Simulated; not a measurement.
**BHO2: what each run costs**

Cell: 48 atoms, space group P2_1/c, a = 6.773 Å, b = 8.842 Å, c = 7.127 Å, α = 90.00°, β = 93.21°, γ = 90.00°.

All runs are DFT with the program on 1 thread of AMD EPYC 7R43 64-Core Processor (Zen 3) (x86_64; 32 cores open to the job, memory cap 3.0 GiB, no GPU), a shared host.

**Question.** Rank the runs by wall time, shortest first.
A. single point, PBE, 420 eV, 4×3×3 k-points, smearing 0.02 eV
B. single point at relaxed positions, r2SCAN, 500 eV, 4×3×3 k-points, smearing 0.02 eV
C. relaxation of the ions, PBE, 420 eV, 4×3×3 k-points, smearing 0.02 eV

**Answer.** A (100 s, 1.2 GiB), B (3.1 min, 2 GiB), C (6.5 min, 1.3 GiB).
